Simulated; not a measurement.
Crystal: TiAu.

```
Au Ti
1.0
     3.25400    0.00000    0.00000
     0.00000    3.25400    0.00000
     0.00000    0.00000    3.25400
Au Ti
1 1
Direct
  0.00000 0.00000 0.00000
  0.50000 0.50000 0.50000
```

Measurements of this composition are mostly on another form, of space group No. 51.

Base run:

- Program: an electronic-structure code
- Functional: PBEsol
- Potentials or basis: all-electron LAPW, scalar-relativistic
- Cutoff: 244 eV (chosen from the basis error)
- Basis error allowed: 0.001 eV/atom
- k mesh: 8 × 8 × 8
- Occupations: fermi-dirac, width 0.05 eV
- Spin: no spin polarisation

Its results: pressure -5.0 GPa.

Problem. The run is repeated on the same cell with these changes: functional from PBEsol to LDA. What comes out?

Solution. Pressure -9.2 GPa.

LDA binds more tightly than PBEsol, so the same cell stands under less pressure.

Of two timed runs behind this (inputs of 2 atoms), the shorter needed 37 s of wall time and the longer 47 s, on one thread of Intel Xeon at 2.5 GHz (Skylake/Cascade Lake). The hosts were shared, so the times are rough. The program was a development build.
